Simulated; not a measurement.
# ZrO2: response to strain

Aim: deform ZrO2 (equal xy, yz and zx engineering shear strains of +3 %) and compute stress, forces and field gradients with LAPW, PAW and all-electron datasets made for the crystal.

Computed with an electronic-structure code (DFT PBEsol, scalar-relativistic, unless a step's input says otherwise).

## (1) Starting point

It takes space group P4_2/nmc (No. 137, tetragonal). Conventional cell: a = 3.596 Å, b = 3.596 Å, c = 5.177 Å, α = 90.00°, β = 90.00°, γ = 90.00°. Around Zr (site symmetry -4m2) lie 8 O at 2.08 to 2.37 Å. O (site symmetry 2mm) is surrounded by 4 Zr at 2.08 to 2.37 Å.

As a file:

```cif
data_structure
_symmetry_space_group_name_H-M 'P4_2/nmc:1'
_symmetry_Int_Tables_number 137
_cell_length_a 3.5961
_cell_length_b 3.5961
_cell_length_c 5.1770
_cell_angle_alpha 90.000
_cell_angle_beta 90.000
_cell_angle_gamma 90.000
_cell_volume 66.95
loop_
_atom_site_label
_atom_site_type_symbol
_atom_site_symmetry_multiplicity
_atom_site_Wyckoff_symbol
_atom_site_fract_x
_atom_site_fract_y
_atom_site_fract_z
_atom_site_occupancy
Zr1 Zr 2 a 0.00000 0.00000 0.00000 1
O1 O 4 d 0.00000 0.50000 0.20300 1
```

The file gives the conventional cell by its symmetry; the runs use the cell typed in the input.

Atoms are numbered in the order of the input: Zr1, Zr2, O3, O4, O5, O6.

## (2) The deformed structure

Space group P4_2/nmc before, C2/c after.

## (3) Full-potential LAPW

Contents of input.yaml:

```yaml
crystal:
  lattice:
    - [3.5961, 0.0539415, 0.0539415]
    - [0.0539415, 3.5961, 0.0539415]
    - [0.077655, 0.077655, 5.177]
  atoms:
    - { symbol: Zr, position: [0.0, 0.0, 0.0] }
    - { symbol: Zr, position: [0.5, 0.5, 0.5] }
    - { symbol: O, position: [0.0, 0.5, 0.203] }
    - { symbol: O, position: [0.0, 0.5, 0.703] }
    - { symbol: O, position: [0.5, 0.0, 0.297] }
    - { symbol: O, position: [0.5, 0.0, 0.797] }
kpoints:
  mp_grid: { grid: [6, 6, 4] }
  band_path:
    path:
      - [0.0, 0.0, 0.0]
      - [0.4857550193, -0.4857550193, 0.0]
      - [-0.4857550193, -0.5142449807, 0.0]
      - [-0.5, -0.5, 0.0]
      - [0.0, 0.0, 0.0]
      - [-0.5, -0.5, -0.5]
      - [-0.475860027, -0.524139973, -0.5]
      - [0.475860027, -0.475860027, -0.5]
      - [0.0, 0.0, -0.5]
    npoints: 5
scf:
  occupations: { method: fermi_dirac, width: 0.01 }
hamiltonian:
  xc: pbesol
  pseudopotentials: { kind: all_electron, lapw: { basis_error: 0.0005 } }
output:
  forces: true
  stress: true
  eigenvalues: true
```

Launch:

```console
dft run input.yaml --threads 2 --pin off --max-ram 8192MiB --backend cpu --events-out ev --progress --plain --runs-dir out
```

Log:

```text
LAPW: plane waves up to 10.098 Å⁻¹, error target 5.0e-4 eV per atom; small_component_spin mean_spin; O in spheres of 0.968 Å, 8 of its electrons in bands, Dirac shells []; Zr in spheres of 1.088 Å, 30 of its electrons in bands, Dirac shells []
Engine: dft
Pseudopotentials: kind: all_electron
Pseudopotential: Zr, LAPW, valence charge 30, Koelling and Harmon's equation, gaussian nucleus
Pseudopotential: O, LAPW, valence charge 8, Koelling and Harmon's equation, gaussian nucleus
Functional definition: PBEsol
  exchange = pbesol_x
  correlation = pbesol_c
Crystal: 6 atoms, lattice volume = 66.904 Å³
Basis set: ecut = 388.4643508235668 eV, 1157 PW (Γ), exchange–correlation at level 2
Bands: 56, of which v1, the nominal top of the filled ones, is band 46 counted from 1 (45 counted from 0)
Symmetry: 4 space group operations
Space group: C2/c (ITA 15), of the structure as read, at distance tolerance 4.1e-5 Å
k-points: 47 of 144
Non-local potential: Zr, projectors of the file, none
Non-local potential: O, projectors of the file, none
Initial density: superposition of atomic densities (chi_scale 0.1, normalization cell, long waves kept (reshape's long-wave potential 0.00 eV rms))
Initial wavefunctions: plane waves of lowest kinetic energy (no species holds an atomic orbital)
Functional: x = pbesol(κ = 0.804, μ = 0.12345679012345678), c = pbesol(β = 0.046)
iter 1 solved again at ethr=1.57e-2 eV; its pass at ethr=1.00e-1 eV (dr2=1.44e1 eV) is discarded
SCF iter   1: F=—  HF=-203929.514390 eV  |F-HF|=—  |Δ(HF+E_count)|=         —  Δρ=1.36e-1  dr2=1.44e1  ethr=1.57e-2  ⟨swp⟩=2.0  Hψ=16701  notcnv=0
preconditioner: auto → Resta (q_TF=auto, 2.877 Å⁻¹)  ε∞=3.4  [insulator: Δε(μ)=7.252 eV  Ē_g=19.372 eV  σ=0.010 eV  W_gap=1.00  n_scr=28 (ndim 8)  ℏωp=30.1 eV  f_vac=0.004  D(μ)=0.00/eV (n_scr^D=0)  ε∞_Penn≈3.4]
iter 2 solved again at ethr=2.25e-4 eV; its pass at ethr=1.57e-2 eV (dr2=2.07e-1 eV) is discarded
SCF iter   2: F=—  HF=-203922.535110 eV  |F-HF|=—  |Δ(HF+E_count)|=    6.98e0  Δρ=2.59e-2  dr2=2.07e-1  ethr=2.25e-4  ⟨swp⟩=2.3  Hψ=13495  notcnv=0
SCF iter   3: F=—  HF=-203921.848760 eV  |F-HF|=—  |Δ(HF+E_count)|=   6.86e-1  Δρ=3.18e-2  dr2=8.55e-1  ethr=2.25e-4  ⟨swp⟩=3.0  Hψ=9027  notcnv=0
SCF iter   4: F=—  HF=-203921.770878 eV  |F-HF|=—  |Δ(HF+E_count)|=         —  Δρ=1.05e-2  dr2=8.58e-2  ethr=2.25e-4  ⟨swp⟩=3.0  Hψ=8889  notcnv=0
the basis was enlarged: its passes take 565.1 KiB over the memory plan, 2 of 2 planned eigensolver slots
SCF iter   5: F=—  HF=-203921.728321 eV  |F-HF|=—  |Δ(HF+E_count)|=   4.26e-2  Δρ=4.40e-3  dr2=1.38e-2  ethr=9.32e-5  ⟨swp⟩=3.0  Hψ=8136  notcnv=0
SCF iter   6: F=—  HF=-203921.718541 eV  |F-HF|=—  |Δ(HF+E_count)|=   9.78e-3  Δρ=6.29e-4  dr2=4.13e-4  ethr=1.50e-5  ⟨swp⟩=2.1  Hψ=7993  notcnv=0
SCF iter   7: F=—  HF=-203921.718676 eV  |F-HF|=—  |Δ(HF+E_count)|=   1.35e-4  Δρ=3.02e-4  dr2=9.13e-5  ethr=4.49e-7  ⟨swp⟩=3.0  Hψ=7762  notcnv=0
SCF iter   8: F=—  HF=-203921.718683 eV  |F-HF|=—  |Δ(HF+E_count)|=   7.51e-6  Δρ=9.52e-5  dr2=8.51e-6  ethr=9.92e-8  ⟨swp⟩=3.0  Hψ=7630  notcnv=0
SCF iter   9: F=—  HF=-203921.718683 eV  |F-HF|=—  |Δ(HF+E_count)|=   3.65e-7  Δρ=1.44e-5  dr2=1.82e-7  ethr=9.25e-9  ⟨swp⟩=3.0  Hψ=7592  notcnv=0
SCF iter  10: F=-203921.718683 eV  HF=-203921.718683 eV  |F-HF|=1.05e-9  |Δ(HF+E_count)|=   3.90e-8  Δρ=9.94e-7  dr2=4.94e-10  ethr=1.97e-10  ⟨swp⟩=2.9  Hψ=7603  notcnv=0
SCF 1 converged in 10 iterations: F = -203921.718683 eV  dr2 = 4.94e-10
NSCF: frozen V_eff on 41 k-points
SCF converged after 10 iterations
Free energy (F): -203921.718683 eV
Harris-Foulkes:  -203921.718683 eV  (|F-HF|=1.05e-9)
Internal energy: -203921.718683 eV  (E = F + TS)
E sigma→0 (E₀):  -203921.718683 eV
Fermi energy:    14.440922 eV
--- Per-component energies (eV) ---
  E_band       = -12202.690915
  E_kinetic    = 210327.082555
  E_xc         = -7016.929988
  E_electrostatic = -407231.871251  (all electrons and nuclei)
  E_smearing   = -0.000000  (= −TS)
  E_closure    = 0.000000  (closes the sum)
  E_atoms      = -203864.246516  (free atoms, spherical and without spin; not in F)
  Σ components = -203921.718683   (vs F -203921.718683, Δ=0.00e0)
  Basis errors (estimates in eV, not in F): energy 2.3e-4 per atom: plane waves 2.1e-4 (1.2e-4 summed), levels above the bands 0.0e0, relativity 4.3e-8, radial functions 2.2e-5, core shells 1.6e-10; eigenvalues (radial functions only) 2.7e-6; not estimated: angular momenta, meshes, grids; target (lapw.basis_error) 5.0e-4; muffin-tin radii O 0.968 Å, Zr 1.088 Å
--- Forces (eV/Å), atoms counted from 1 ---
  atom   1  Zr    -0.28839111     0.28839111    -0.00000000
  atom   2  Zr     0.28839111    -0.28839111     0.00000000
  atom   3  O      0.08730049    -0.26111703    -0.06397949
  atom   4  O     -0.26111703     0.08730049    -0.06397949
  atom   5  O     -0.08730049     0.26111703     0.06397949
  atom   6  O      0.26111703    -0.08730049     0.06397949
  max |Σ_I F_I| component: 5.55e-17 eV/Å
--- Stress (GPa, compression-positive) ---
       -1.815165      -5.017323      -2.545671
       -5.017323      -1.815165      -2.545671
       -2.545671      -2.545671      -0.853067
  P = ⅓ Tr σ = -1.4945 GPa (-14.945 kbar)
--- Band table (eV; the first three rows and the last of 47) ---
  k-point 0: bands = ["-489.3516", "-489.3516", "-489.3516", "-489.3516", "-384.4247", "-384.4247", "-297.5560", "-297.5560", "-297.5533", "-297.5533", "-297.5489", "-297.5489", "-155.0019", "-155.0019", "-154.9978", "-154.9978", "-154.9904", "-154.9904", "-154.9864", "-154.9864", "-154.9826", "-154.9826", "-34.8193", "-34.7611", "-13.4588", "-12.9073", "-12.8667", "-12.7539", "-12.7391", "-12.7211", "-5.0825", "-3.8151", "-3.1019", "-2.7924", "7.3657", "7.7310", "7.8520", "7.8985", "9.8798", "10.0579", "10.9921", "11.3217", "11.9037", "12.2519", "12.3453", "12.4459", "16.3869", "16.8642", "17.5496", "17.7698", "19.0018", "19.2363", "20.4350", "20.5938", "22.0672", "22.2266"]
  k-point 1: bands = ["-489.3516", "-489.3516", "-489.3516", "-489.3516", "-384.4247", "-384.4247", "-297.5560", "-297.5560", "-297.5533", "-297.5533", "-297.5489", "-297.5489", "-155.0019", "-155.0019", "-154.9978", "-154.9978", "-154.9904", "-154.9904", "-154.9864", "-154.9864", "-154.9826", "-154.9826", "-34.8108", "-34.7697", "-13.3677", "-12.8832", "-12.8713", "-12.8457", "-12.7640", "-12.7426", "-4.8084", "-3.6812", "-3.4248", "-2.9545", "7.8804", "8.0180", "8.0884", "8.3082", "9.2878", "9.4734", "10.9679", "11.4700", "11.5011", "11.7263", "12.3327", "12.4751", "16.5552", "17.0845", "17.5578", "17.6160", "19.6737", "20.0382", "20.5930", "20.6542", "21.6899", "21.8185"]
  k-point 2: bands = ["-489.3516", "-489.3516", "-489.3516", "-489.3516", "-384.4247", "-384.4247", "-297.5560", "-297.5560", "-297.5533", "-297.5533", "-297.5489", "-297.5489", "-155.0019", "-155.0019", "-154.9978", "-154.9978", "-154.9904", "-154.9904", "-154.9864", "-154.9864", "-154.9827", "-154.9827", "-34.7903", "-34.7903", "-13.1326", "-13.1326", "-12.8244", "-12.8244", "-12.7939", "-12.7939", "-4.1368", "-4.1368", "-3.3351", "-3.3351", "8.4783", "8.4783", "8.6905", "8.6905", "9.2614", "9.2614", "9.7608", "9.7608", "11.9106", "11.9106", "12.4669", "12.4669", "16.9873", "16.9873", "17.5670", "17.5670", "20.7629", "20.7629", "21.0882", "21.0882", "21.1433", "21.1433"]
  k-point 46: bands = ["-489.3516", "-489.3516", "-489.3516", "-489.3516", "-384.4247", "-384.4247", "-297.5560", "-297.5560", "-297.5533", "-297.5533", "-297.5489", "-297.5489", "-155.0019", "-155.0019", "-154.9978", "-154.9978", "-154.9904", "-154.9904", "-154.9864", "-154.9864", "-154.9826", "-154.9826", "-34.7558", "-34.7558", "-13.2590", "-13.2590", "-13.2495", "-13.2495", "-12.9028", "-12.9028", "-3.3225", "-3.3225", "-3.2021", "-3.2021", "8.1370", "8.1370", "8.4645", "8.4645", "10.5636", "10.5636", "10.6143", "10.6143", "11.0919", "11.0919", "12.4412", "12.4412", "17.5911", "17.5911", "18.0031", "18.0031", "18.8614", "18.8614", "19.0643", "19.0643", "20.7382", "20.7382"]
```

Run time: 56 s. Hardware: 2 threads of Arm Neoverse V2, shared host; peak memory 0.72 GiB.

This run gives: pressure -1.49 GPa; gap 3.91 eV, indirect from Γ–C to Γ; largest force 0.408 eV/Å.

## (4) Frozen-core PAW

Contents of input.yaml:

```yaml
crystal:
  lattice:
    - [3.5961, 0.0539415, 0.0539415]
    - [0.0539415, 3.5961, 0.0539415]
    - [0.077655, 0.077655, 5.177]
  atoms:
    - { symbol: Zr, position: [0.0, 0.0, 0.0] }
    - { symbol: Zr, position: [0.5, 0.5, 0.5] }
    - { symbol: O, position: [0.0, 0.5, 0.203] }
    - { symbol: O, position: [0.0, 0.5, 0.703] }
    - { symbol: O, position: [0.5, 0.0, 0.297] }
    - { symbol: O, position: [0.5, 0.0, 0.797] }
kpoints:
  mp_grid: { grid: [6, 6, 4] }
scf:
  occupations: { method: fermi_dirac, width: 0.01 }
hamiltonian:
  xc: pbesol
  pseudopotentials: { kind: paw }
output:
  forces: true
  stress: true
  eigenvalues: true
  efg: { contact_densities: true }
```

Launch:

```console
dft run input.yaml --threads 2 --pin off --max-ram 8192MiB --backend cpu --events-out ev --progress --plain --runs-dir out
```

Log:

```text
Zr: output.efg is read without spin–orbit coupling, which moves field gradients at and beside such atoms by some per cent and up to a factor of two; PAW files take it under magnetization.noncollinear and magnetization.spin_orbit
[... 1 set-up line as earlier in the session ...]
Pseudopotentials: kind: paw
Pseudopotential: Zr, paw, valence charge 12, recommended cutoff 420 eV (normal)
Pseudopotential: O, paw, valence charge 6, recommended cutoff 420 eV (normal)
[... 3 set-up lines as earlier in the session ...]
Crystal: 6 atoms, lattice volume = 66.904 Å³
Basis set: ecut = 420 eV, 1301 PW (Γ), exchange–correlation on 50×50×72 points (8 copies of the dense FFT grid, shifted against one another)
Bands: 30, of which v1, the nominal top of the filled ones, is band 24 counted from 1 (23 counted from 0)
[... 2 set-up lines as earlier in the session ...]
k-points: 47 of 144
Non-local potential: Zr, projectors of the file, l = 0: 3, l = 1: 2, l = 2: 2, l = 3: 2
Non-local potential: O, projectors of the file, l = 0: 2, l = 1: 2, l = 2: 1
PAW form: soft (Blöchl's): semilocal exchange-correlation on the pseudo side does not see the compensation charge
PAW frozen core: Zr, regenerated for the run's functional, and the local potential with it (the file was generated under x = pbe(κ = 0.804, μ = 0.2195149727645171), c = pbe(β = 0.06672455060314922))
PAW frozen core: O, regenerated for the run's functional, and the local potential with it (the file was generated under x = pbe(κ = 0.804, μ = 0.2195149727645171), c = pbe(β = 0.06672455060314922))
PAW one-centre angular grid: Zr, 590 points (default); XC on 64 Gauss nodes
PAW one-centre angular grid: O, 110 points (default); XC on 64 Gauss nodes
Initial density: superposition of atomic densities (neutral atoms: chi_scale 0, normalization atom), corrected by the library's trained network
Initial wavefunctions: pseudopotential atomic-orbital guess
[... 1 set-up line as earlier in the session ...]
SCF iter   1: F=—  HF=-10511.360327 eV  |F-HF|=—  |Δ(HF+E_count)|=         —  Δρ=1.79e-2  dr2=1.73e-1  ethr=1.77e-3  ⟨swp⟩=5.9  Hψ=5903  notcnv=0
preconditioner: auto → Resta (q_TF=auto, 2.581 Å⁻¹)  ε∞=4.3  [insulator: Δε(μ)=3.696 eV  Ē_g=16.592 eV  σ=0.010 eV  W_gap=1.00  n_scr=20 (ndim 8)  ℏωp=30.1 eV  f_vac=0.018  D(μ)=0.00/eV (n_scr^D=0)  ε∞_Penn≈4.3]
SCF iter   2: F=—  HF=-10511.319486 eV  |F-HF|=—  |Δ(HF+E_count)|=   4.08e-2  Δρ=4.55e-3  dr2=8.59e-3  ethr=3.59e-4  ⟨swp⟩=2.0  Hψ=2532  notcnv=0  defer=93
SCF iter   3: F=—  HF=-10511.317808 eV  |F-HF|=—  |Δ(HF+E_count)|=   1.68e-3  Δρ=1.79e-3  dr2=1.30e-3  ethr=1.79e-5  ⟨swp⟩=2.0  Hψ=2095  notcnv=0  defer=46
automatic band count: iteration 3 solves 29 bands in place of 30: the levels show a gap, and the empty bands left out lie too high to hold charge; the band table lists the bands solved (type scf.n_extra_bands for more)
SCF iter   4: F=—  HF=-10511.317725 eV  |F-HF|=—  |Δ(HF+E_count)|=   8.32e-5  Δρ=2.50e-4  dr2=4.84e-5  ethr=2.70e-6  ⟨swp⟩=2.0  Hψ=2549  notcnv=0  defer=46
SCF iter   5: F=—  HF=-10511.317755 eV  |F-HF|=—  |Δ(HF+E_count)|=   2.98e-5  Δρ=5.99e-5  dr2=2.52e-6  ethr=1.01e-7  ⟨swp⟩=2.0  Hψ=1882  notcnv=0  defer=46
SCF iter   6: F=-10511.317756 eV  HF=-10511.317756 eV  |F-HF|=1.06e-7  |Δ(HF+E_count)|=   8.97e-7  Δρ=1.18e-5  dr2=9.25e-8  ethr=2.08e-10  ⟨swp⟩=7.0  Hψ=6164  notcnv=0
SCF 1 converged in 6 iterations: F = -10511.317756 eV  dr2 = 9.25e-8
SCF converged after 6 iterations
Free energy (F): -10511.317756 eV
Harris-Foulkes:  -10511.317756 eV  (|F-HF|=1.06e-7)
Internal energy: -10511.317756 eV  (E = F + TS)
E sigma→0 (E₀):  -10511.317756 eV
Fermi energy:    13.172448 eV
--- Per-component energies (eV) ---
  E_band       = -140.730378
  E_kinetic    = 1372.556538
  E_local      = -2324.104067  (includes V_loc(G=0)·N_el)
  E_nonlocal   = 347.452874
  E_hartree    = 763.351601
  E_xc         = -617.099590
  E_vxc        = -760.944575  (∫ρ·V_xc dr)
  E_paw        = -6407.022392  (= ΣΔE_a)
  E_vpaw       = -302.405387  (= ΣTr[D̂ρ^β])
  E_aug_tail   = 0.009981  (compensation charges beyond the density's cutoff)
  E_ewald      = -3646.935295
  E_core_change = 0.472593  (= ΣΔE_core)
  E_smearing   = -0.000000  (= −TS)
  E_closure    = 0.000000  (closes the sum)
  Σ components = -10511.317756   (vs F -10511.317756, Δ=0.00e0)
--- Forces (eV/Å), atoms counted from 1 ---
  atom   1  Zr    -0.29042418     0.29042418     0.00000000
  atom   2  Zr     0.29042418    -0.29042418    -0.00000000
  atom   3  O      0.08697116    -0.26294239    -0.06008902
  atom   4  O     -0.26294239     0.08697116    -0.06008902
  atom   5  O     -0.08697116     0.26294239     0.06008902
  atom   6  O      0.26294239    -0.08697116     0.06008902
  max |Σ_I F_I| component: 1.39e-17 eV/Å
--- Stress (GPa, compression-positive) ---
       -1.779056      -5.014574      -2.551578
       -5.014574      -1.779056      -2.551578
       -2.551578      -2.551578      -0.842180
  P = ⅓ Tr σ = -1.4668 GPa (-14.668 kbar)
--- PAW observables at the nuclei: V_zz in 10²¹ V/m², potentials from the cell's mean, atoms counted from 1 ---
  atom   1  Zr V_zz =    +5.908761   η = 0.6037   by run symmetry: allowed
            electrostatic potential = -5926.354388 V   contact ρ = 489720.008646 e/Å³
  atom   2  Zr V_zz =    +5.908761   η = 0.6037   by run symmetry: allowed
            electrostatic potential = -5926.354388 V   contact ρ = 489720.008646 e/Å³
  atom   3  O  V_zz =    +1.174048   η = 0.5928   by run symmetry: allowed
            electrostatic potential = -628.172655 V   contact ρ = 2143.215307 e/Å³
  atom   4  O  V_zz =    +1.174048   η = 0.5928   by run symmetry: allowed
            electrostatic potential = -628.172655 V   contact ρ = 2143.215307 e/Å³
  atom   5  O  V_zz =    +1.174048   η = 0.5928   by run symmetry: allowed
            electrostatic potential = -628.172655 V   contact ρ = 2143.215307 e/Å³
  atom   6  O  V_zz =    +1.174048   η = 0.5928   by run symmetry: allowed
            electrostatic potential = -628.172655 V   contact ρ = 2143.215307 e/Å³
--- Band table (eV; the first three rows and the last of 47) ---
  k-point 0: bands = ["-36.0946", "-36.0362", "-14.7320", "-14.1810", "-14.1402", "-14.0269", "-14.0124", "-13.9944", "-6.3534", "-5.0869", "-4.3731", "-4.0631", "6.0957", "6.4603", "6.5814", "6.6280", "8.6101", "8.7882", "9.7225", "10.0520", "10.6344", "10.9827", "11.0758", "11.1767", "15.1189", "15.5959", "16.2806", "16.4936", "17.7306"]
  k-point 1: bands = ["-36.0861", "-36.0448", "-14.6408", "-14.1568", "-14.1444", "-14.1192", "-14.0374", "-14.0160", "-6.0793", "-4.9529", "-4.6959", "-4.2255", "6.6107", "6.7475", "6.8178", "7.0380", "8.0178", "8.2034", "9.6990", "10.2010", "10.2320", "10.4569", "11.0639", "11.2062", "15.2863", "15.8152", "16.2837", "16.3462", "18.4034"]
  k-point 2: bands = ["-36.0655", "-36.0655", "-14.4057", "-14.4057", "-14.0979", "-14.0979", "-14.0673", "-14.0673", "-5.4078", "-5.4078", "-4.6065", "-4.6065", "7.2077", "7.2077", "7.4201", "7.4201", "7.9922", "7.9922", "8.4914", "8.4914", "10.6413", "10.6413", "11.1978", "11.1978", "15.7158", "15.7158", "16.2973", "16.2973", "19.4907"]
  k-point 46: bands = ["-36.0310", "-36.0310", "-14.5326", "-14.5326", "-14.5231", "-14.5231", "-14.1763", "-14.1763", "-4.5938", "-4.5938", "-4.4735", "-4.4735", "6.8670", "6.8670", "7.1948", "7.1948", "9.2944", "9.2944", "9.3452", "9.3452", "9.8228", "9.8228", "11.1725", "11.1725", "16.3176", "16.3176", "16.7327", "16.7327", "17.5908"]
```

It took 3.6 s on 2 threads of Arm Neoverse V2, shared host; peak memory 0.41 GiB.

This run gives: pressure -1.47 GPa; gap on the k mesh 3.91 eV; largest force 0.411 eV/Å; Vzz Zr1 5.91 (η = 0.60), O3 1.17 (η = 0.59) (10²¹ V/m²).

(Continued in part 2 of 2.)
